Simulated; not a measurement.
# Cr (Im-3m): reference runs

Reference runs on Cr: the cell as given and a disturbed copy.

Program: an electronic-structure code. These are calculated values, not measurements. Logs are shortened: lines on timing, memory, paths and dates and some standing lists are left out, and cuts for length are marked.

## 1. The structure

Symmetry: Im-3m, No. 229, cubic system. The conventional cell has a = 2.969 Å, b = 2.969 Å, c = 2.969 Å, α = 90.00°, β = 90.00°, γ = 90.00°. Cr (site symmetry m-3m) is surrounded by 8 Cr at 2.57 Å.

## 2. Single point, PBEsol, collinear spin, ferromagnetic start

input.yaml

```yaml
crystal:
  lattice:
    - [-1.4844496776, 1.4844496776, 1.4844496776]
    - [1.4844496776, -1.4844496776, 1.4844496776]
    - [1.4844496776, 1.4844496776, -1.4844496776]
  atoms:
    - { symbol: Cr, position: [0.0, 0.0, 0.0], spin: 3.0 }
hamiltonian:
  xc: pbesol
  pseudopotentials: { kind: paw }
magnetization:
  spin_polarized: true
kpoints:
  mp_grid: { grid: [12, 12, 12] }
scf:
  occupations: { method: fermi_dirac, width: 0.05 }
output:
  forces: true
  stress: true
  eigenvalues: true
```

Potentials or basis: built-in PAW.

Run with:

```console
$ dft run input.yaml --threads 2 --pin off --max-ram 5632MiB --backend cpu --events-out ev --progress --plain --runs-dir out
```

Log:

```text
Warning: RAYON_NUM_THREADS=2 ignored (pool sized by the plan → 2); use --threads N
Engine: dft, x86_64-unknown-linux-gnu
Pseudopotentials: kind: paw
Pseudopotential: Cr, paw, valence charge 14, recommended cutoff 420 eV (normal), Cr.paw
Functional definition: PBEsol
  exchange = pbesol_x
  correlation = pbesol_c
Crystal: 1 atoms, lattice volume = 13.084 Å³
Basis set: ecut = 420 eV, 249 PW (Γ), exchange–correlation on 36×36×36 points (8 copies of the dense FFT grid, shifted against one another)
Bands: 13, of which v1, the nominal top of the filled ones, is band 7 counted from 1 (6 counted from 0)
Symmetry: 48 space group operations
Space group: Im-3m (ITA 229), of the structure as read, at distance tolerance 2.4e-5 Å
Magnetic group: BNS 229.140 (UNI 1642), of the structure as read, at distance tolerance 2.4e-5 Å
k-points: 72 of 1728
Non-local potential: Cr, projectors of the file, l = 0: 3, l = 1: 2, l = 2: 3, l = 3: 1
PAW form: soft (Blöchl's): semilocal exchange-correlation on the pseudo side does not see the compensation charge
PAW frozen core: Cr, regenerated for the run's functional, and the local potential with it (the file was generated under x = pbe(κ = 0.804, μ = 0.2195149727645171), c = pbe(β = 0.06672455060314922))
PAW one-centre angular grid: Cr, 590 points (default); XC on 64 Gauss nodes
Initial density: superposition of atomic densities (chi_scale 0.1, normalization cell)
Starting moments: Σ|m| = 3 μB on 1 of 1 site
Initial wavefunctions: pseudopotential atomic-orbital guess
Functional: x = pbesol(κ = 0.804, μ = 0.12345679012345678), c = pbesol(β = 0.046)
SCF iter   1: F=—  HF=-3352.135420 eV  |F-HF|=—  |Δ(HF+E_count)|=         —  Δρ=3.32e-1 (↑3.32e-1 ↓1.36e-1)  dr2=6.32e0  dr2_m=6.01e0  M=0.146 μB ∫|m|=0.150 μB  β_m=0.30  ethr=3.10e-3  ⟨swp⟩=3.8  Hψ=8372  notcnv=0
Mixer restart at iter 1: flushing history
preconditioner: auto → none  [metal: Δε(μ)=0.008 eV  Ē_g=11.060 eV  σ=0.050 eV  W_gap=0.04  n_scr=0 (ndim 8)  ℏωp=25.1 eV  f_vac=0.000  D(μ)=0.68/eV (n_scr^D=12)]
SCF iter   2: F=—  HF=-3349.487531 eV  |F-HF|=—  |Δ(HF+E_count)|=    2.65e0  Δρ=1.68e-1 (↑1.68e-1 ↓1.43e-1)  dr2=2.46e-1  dr2_m=2.86e0  M=0.165 μB ∫|m|=0.165 μB  β_m=0.43  ethr=3.10e-3  ⟨swp⟩=2.1  Hψ=4775  notcnv=0  defer=131
SCF iter   3: F=—  HF=-3349.080089 eV  |F-HF|=—  |Δ(HF+E_count)|=   4.07e-1  Δρ=8.12e-2 (↑8.12e-2 ↓5.52e-2)  dr2=1.27e-1  dr2_m=5.44e-1  M=0.085 μB ∫|m|=0.085 μB  β_m=0.51  ethr=1.76e-3  ⟨swp⟩=2.0  Hψ=3207  notcnv=0  defer=98
SCF iter   4: F=—  HF=-3348.972304 eV  |F-HF|=—  |Δ(HF+E_count)|=   1.08e-1  Δρ=3.55e-3 (↑3.00e-3 ↓3.55e-3)  dr2=3.29e-3  dr2_m=5.20e-4  M=0.014 μB ∫|m|=0.015 μB  β_m=0.76  ethr=9.07e-4  ⟨swp⟩=2.2  Hψ=2933  notcnv=0  defer=96
SCF iter   5: F=—  HF=-3348.972842 eV  |F-HF|=—  |Δ(HF+E_count)|=   5.38e-4  Δρ=6.05e-4 (↑6.05e-4 ↓4.89e-4)  dr2=4.65e-6  dr2_m=3.41e-5  M=0.003 μB ∫|m|=0.004 μB  β_m=0.85  ethr=2.35e-5  ⟨swp⟩=1.7  Hψ=2587  notcnv=0  defer=86
SCF iter   6: F=—  HF=-3348.972867 eV  |F-HF|=—  |Δ(HF+E_count)|=   2.58e-5  Δρ=1.60e-4 (↑1.06e-4 ↓1.60e-4)  dr2=1.56e-6  dr2_m=1.79e-6  M=0.001 μB ∫|m|=0.001 μB  β_m=0.92  ethr=3.32e-8  ⟨swp⟩=2.0  Hψ=2899  notcnv=0  defer=86
SCF iter   7: F=—  HF=-3348.972871 eV  |F-HF|=—  |Δ(HF+E_count)|=   3.71e-6  Δρ=1.20e-5 (↑1.20e-5 ↓6.51e-6)  dr2=1.65e-8  dr2_m=6.20e-9  M=0.000 μB ∫|m|=0.000 μB  β_m=0.95  ethr=1.12e-8  ⟨swp⟩=2.9  Hψ=2872  notcnv=0  defer=86
SCF iter   8: F=—  HF=-3348.972871 eV  |F-HF|=—  |Δ(HF+E_count)|=   1.22e-8  Δρ=2.55e-6 (↑2.55e-6 ↓1.28e-6)  dr2=2.34e-10  dr2_m=4.25e-10  M=0.000 μB ∫|m|=0.000 μB  β_m=0.97  ethr=1.18e-10  ⟨swp⟩=1.5  Hψ=2088  notcnv=0  defer=86
SCF iter   9: F=—  HF=-3348.972871 eV  |F-HF|=—  |Δ(HF+E_count)|=  4.17e-10  Δρ=2.05e-7 (↑2.05e-7 ↓8.05e-8)  dr2=1.18e-12  dr2_m=2.28e-12  M=0.000 μB ∫|m|=0.000 μB  β_m=0.99  ethr=1.67e-12  ⟨swp⟩=2.3  Hψ=2463  notcnv=0  defer=86
SCF iter  10: F=-3348.972871 eV  HF=-3348.972871 eV  |F-HF|=1.36e-12  |Δ(HF+E_count)|=  4.55e-13  Δρ=4.13e-8 (↑3.26e-8 ↓4.13e-8)  dr2=5.39e-13  dr2_m=4.14e-15  M=0.000 μB ∫|m|=0.000 μB  ethr=1.00e-12  ⟨swp⟩=3.2  Hψ=5551  notcnv=0
SCF 1 converged in 10 iterations: F = -3348.972871 eV  dr2 = 5.39e-13
WARN: the starting moments were not kept: the SCF closed with an absolute magnetisation of 6.4e-8 μB, where they sum to 3 μB in size (1 site). That is at most 0.1 of that sum. Measured as dr2_m measures the in/out step, that magnetisation stands 1.5e-15 eV from none, at or under the dr2_threshold of 1.0e-7 eV: it is no larger than a step whose dr2_m would equal this threshold. The system may hold no moment; this SCF shows only that its start led to no more than that. To try another start: raise the starting moments (crystal.atoms[].spin, magnetization.per_species, magnetization.initial_magnetization, or on a non-collinear deck that types none of these the spinor_matrix: blocks that start its atoms; where the total moment is fixed, keep their sum and leave initial_magnetization as it is; typed ones take the place of any that the run laid by itself, positive ones on a crystal's lanthanoids without a Hubbard term where scf.initial_density.shell_occupations: [] is typed) or, if the notice of its spin-set hold's release reads "site moments contracting" or "site moments show no strong build", lengthen the hold (scf.mixing.spin_hold: { on: { confirm: 4 } }). Each may lead to a state that holds a moment. A second SCF, from the converged charge density, with the starting moments and any scf.initial_density.shell_occupations laid on it anew, would have followed, and was not run: the deck does not ask for one (magnetization.retry_lost_moments is false, the default). To let it run, set magnetization.retry_lost_moments: true and run the deck again, where that key's refused combinations let it; where memory then withholds it, that run's warning says so.
SCF converged after 10 iterations
Magnetization: 0.0000 μB (7.0000 up, 7.0000 down)
Absolute magnetization: 0.0000 μB (∫|ρ↑−ρ↓|, with the PAW one-centre terms)
Spin contamination: 0.0000 ħ² per cell (⟨S²⟩ above its minimum at these occupations)
Per-site moments (μB) at R_I (Å): [(-1.6170741557979033e-8, 1.0605961834390063)]
Free energy (F): -3348.972871 eV
Harris-Foulkes:  -3348.972871 eV  (|F-HF|=1.36e-12)
Internal energy: -3348.966565 eV  (E = F + TS)
E sigma→0 (E₀):  -3348.969718 eV
Entropy (-TS):   -0.006306 eV (-6.306 meV/atom)
Fermi energy:    16.593967 eV
--- Per-component energies (eV) ---
  E_band       = -180.795679
  E_kinetic    = 340.027155
  E_local      = -1282.790549  (includes V_loc(G=0)·N_el)
  E_nonlocal   = 79.107531
  E_hartree    = 548.325302
  E_xc         = -137.907497
  E_vxc        = -176.630837  (∫ρ·V_xc dr)
  E_paw        = -1166.103054  (= ΣΔE_a)
  E_vpaw       = -237.159917  (= ΣTr[D̂ρ^β])
  E_aug_tail   = 0.000299  (compensation charges beyond the density's cutoff)
  E_ewald      = -1729.785753
  E_core_change = 0.160000  (= ΣΔE_core)
  E_smearing   = -0.006306  (= −TS)
  E_closure    = 0.000000  (closes the sum)
  Σ components = -3348.972871   (vs F -3348.972871, Δ=0.00e0)
--- Forces (eV/Å), atoms counted from 1 ---
  atom   1  Cr    -0.00000000     0.00000000     0.00000000
  max |Σ_I F_I| component: 6.98e-32 eV/Å
--- Stress (GPa, compression-positive) ---
      -32.211340      -0.000000      -0.000000
       -0.000000     -32.211340      -0.000000
       -0.000000       0.000000     -32.211340
  P = ⅓ Tr σ = -32.2113 GPa (-322.113 kbar)
--- Band table (eV; the first three rows and the last of 144) ---
  k-point 0 ↑: bands = ["-54.9692", "-26.0335", "-26.0335", "-26.0335", "9.1902", "15.8859", "15.8859", "15.8859", "17.6112", "17.6112", "37.9229", "37.9229", "37.9229"]
  k-point 1 ↑: bands = ["-54.9607", "-26.0767", "-26.0472", "-26.0337", "9.4625", "15.7886", "15.8674", "16.0612", "17.5097", "17.6188", "37.0267", "37.7485", "38.0229"]
  k-point 2 ↑: bands = ["-54.9374", "-26.1938", "-26.0846", "-26.0341", "10.2341", "15.5308", "15.7593", "16.5602", "17.3455", "17.6467", "34.7993", "36.8839", "38.2638"]
  k-point 71 ↓: bands = ["-54.7501", "-26.4712", "-26.4712", "-26.4712", "12.9920", "12.9920", "18.7398", "18.7398", "18.7398", "26.1134", "26.1134", "26.1134", "32.2920"]
```

It took 1.2 s on 2 threads of Intel Xeon Platinum 8488C (Sapphire Rapids), shared host; peak memory 0.34 GiB.

Results:

| Quantity | Value |
| --- | --- |
| Free energy | -3348.9729 eV |
| Pressure | -32.2 GPa |
| Band gap on the k mesh | none (metal or under the smearing width) |
| Net moment | 0.00 μB per cell |
| Absolute moment | 0.00 μB per cell |

Levels at points of the mesh, in eV from the Fermi level:
Spin up:
```tsv
k point	band 4	band 5	band 6	band 7	band 8	band 9	band 10	band 11
(0.00, 0.00, 0.00)	-42.63	-7.40	-0.71	-0.71	-0.71	1.02	1.02	21.33
(0.00, 0.00, -0.50)	-42.63	-3.84	-2.02	0.86	1.01	1.29	2.47	8.55
(-0.50, -0.50, -0.50)	-43.07	-3.60	-3.60	2.15	2.15	2.15	9.52	9.52
```
Spin down:
| k point | band 4 | band 5 | band 6 | band 7 | band 8 | band 9 | band 10 | band 11 |
| --- | --- | --- | --- | --- | --- | --- | --- | --- |
| (0.00, 0.00, 0.00) | -42.63 | -7.40 | -0.71 | -0.71 | -0.71 | 1.02 | 1.02 | 21.33 |
| (0.00, 0.00, -0.50) | -42.63 | -3.84 | -2.02 | 0.86 | 1.01 | 1.29 | 2.47 | 8.55 |
| (-0.50, -0.50, -0.50) | -43.07 | -3.60 | -3.60 | 2.15 | 2.15 | 2.15 | 9.52 | 9.52 |

Caveat: the starting moments collapsed, and a magnetic state may lie lower; the pressure on the cell as given is tens of GPa; the PAW data sets come from PBE, with cores solved anew for the run's functional, which leaves a small shift of forces and pressure; the starting moments weren't kept.

## 3. Single point, PBEsol, collinear spin, ferromagnetic start (cell strained at random at fixed volume)

input.yaml

```yaml
crystal:
  lattice:
    - [-1.480624, 1.472666, 1.422752]
    - [1.549071, -1.496421, 1.514953]
    - [1.466923, 1.48272, -1.446506]
  atoms:
    - { symbol: Cr, position: [0.006545, -0.004915, -0.023264], spin: 3.0 }
hamiltonian:
  xc: pbesol
  pseudopotentials: { kind: paw }
magnetization:
  spin_polarized: true
kpoints:
  mp_grid: { grid: [12, 12, 12] }
scf:
  occupations: { method: fermi_dirac, width: 0.05 }
output:
  forces: true
  stress: true
  eigenvalues: true
```

Potentials or basis: built-in PAW.

Run with:

```console
$ dft run input.yaml --threads 2 --pin off --max-ram 5632MiB --backend cpu --events-out ev --progress --plain --runs-dir out
```

Run time: 10 s. Hardware: 2 threads of Intel Xeon Platinum 8488C (Sapphire Rapids), shared host; peak memory 0.59 GiB.

It converged, with:

```yaml
Free_energy: -3348.9641 eV
Pressure: -31.9 GPa
Band_gap_on_the_k_mesh: none (metal or under the smearing width)
Net_moment: 0.00 μB per cell
Absolute_moment: 0.00 μB per cell
```

Stress tensor (GPa, compression positive):
```
-35.74   0.24  -2.53
  0.24 -30.73   0.82
 -2.53   0.82 -29.29
```

Levels at points of the mesh, in eV from the Fermi level:
Spin up:
```csv
k point,band 4,band 5,band 6,band 7,band 8,band 9,band 10,band 11
"(0.00, 0.00, 0.00)",-42.60,-7.41,-0.96,-0.79,-0.44,0.95,1.11,20.63
"(0.00, 0.00, -0.50)",-42.63,-3.84,-1.94,0.85,0.89,1.23,2.47,8.53
"(0.00, -0.50, 0.00)",-42.61,-3.87,-2.08,0.45,1.06,1.43,2.33,8.07
"(0.00, -0.50, -0.50)",-42.63,-3.85,-2.19,0.85,1.15,1.38,2.42,8.55
"(-0.50, 0.00, 0.00)",-42.64,-3.85,-2.14,1.08,1.13,1.29,2.52,8.85
"(-0.50, 0.00, -0.50)",-42.67,-3.83,-1.91,0.82,1.15,1.22,2.59,8.95
"(-0.50, -0.50, 0.00)",-42.63,-3.84,-1.95,0.71,0.93,1.28,2.41,8.38
"(-0.50, -0.50, -0.50)",-43.03,-3.64,-3.58,1.90,2.16,2.34,9.00,9.68
```
Spin down:
```tsv
k point	band 3	band 4	band 5	band 6	band 7	band 8	band 9	band 10	band 11	band 12
(0.00, 0.00, 0.00)	-42.63	-42.60	-7.41	-0.96	-0.79	-0.44	0.95	1.11	20.63	21.34
(0.00, 0.00, -0.50)	-42.85	-42.63	-3.84	-1.94	0.85	0.89	1.23	2.47	8.53	16.03
(0.00, -0.50, 0.00)	-42.80	-42.61	-3.87	-2.08	0.45	1.06	1.43	2.33	8.07	16.63
(0.00, -0.50, -0.50)	-42.84	-42.63	-3.85	-2.19	0.85	1.15	1.38	2.42	8.55	15.97
(-0.50, 0.00, 0.00)	-42.87	-42.64	-3.85	-2.14	1.08	1.13	1.29	2.52	8.85	15.58
(-0.50, 0.00, -0.50)	-42.88	-42.67	-3.83	-1.91	0.82	1.15	1.22	2.59	8.95	15.84
(-0.50, -0.50, 0.00)	-42.82	-42.63	-3.84	-1.95	0.71	0.93	1.28	2.41	8.38	16.37
(-0.50, -0.50, -0.50)	-43.07	-43.03	-3.64	-3.58	1.90	2.16	2.34	9.00	9.68	9.92
```

Caveat: the cell as given lies far from equilibrium; the starting moments collapsed, and a magnetic state may lie lower; the PAW data sets come from PBE, with cores solved anew for the run's functional, which leaves a small shift of forces and pressure; the starting moments weren't kept.
